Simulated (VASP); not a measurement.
Wanted: the native input for a VASP 6.6.1 run.

```yaml
Task: single point
Functional: LDA
Potentials_or_basis: VASP PAW LDA potentials, release 64 (Zr_sv, O)
Cutoff: 520 eV
k_mesh: 8 × 8 × 8
Occupations: gaussian, width 0.05 eV
Spin: no spin polarisation
Dipole_correction: no
Further_INCAR_settings: ALGO = Normal; EDIFF = 1e-07; NBANDS = 19
```

The structure of ZrO2 lies in POSCAR:

```
ZrO2
1.0
    0.0000000000      2.5350000000      2.5350000000
    2.5350000000      0.0000000000      2.5350000000
    2.5350000000      2.5350000000      0.0000000000
Zr O
1 2
Direct
    0.0000000000      0.0000000000      0.0000000000
    0.2697238659      0.2302761341      0.2302761341
    0.7500000000      0.7500000000      0.7500000000
```

The cell isn't the ideal one: atom 2 (O) moved by (-0.100, +0.000) A along x and z.

One way to write it, as run:

INCAR

```
SYSTEM = ZrO2
PREC = Accurate
ENCUT = 520
EDIFF = 1E-7
ISMEAR = 0
SIGMA = 0.05
LREAL = .False.
LASPH = .True.
NELM = 100
ALGO = Normal
ISIF = 2
LWAVE = .False.
LCHARG = .True.
GGA = CA
LELF = .True.
LVHAR = .True.
NBANDS = 19
```

KPOINTS

```
Automatic mesh
0
Gamma
  8 8 8
  0 0 0
```

Potentials or basis: VASP PAW LDA potentials, release 64 (Zr_sv, O).

The run is started by

```sh
$ cat potpaw_LDA.64/Zr_sv/POTCAR potpaw_LDA.64/O/POTCAR > POTCAR
$ mpirun -np 1 vasp_std > vasp.out
```

Results of the run:

- Pressure: -5.0 GPa
- Largest force: 1.058 eV/Å
- Band gap on the k mesh: 3.25 eV, indirect (least direct gap 3.66 eV)

Caveat: forces of over 1 eV/Å show positions far from the minimum, so gaps and moduli don't describe the material at rest.

Run time: 32 s on 1 thread of Intel(R) Xeon(R) 6975P-C (Granite Rapids), on a shared host, peak memory 0.18 GiB.
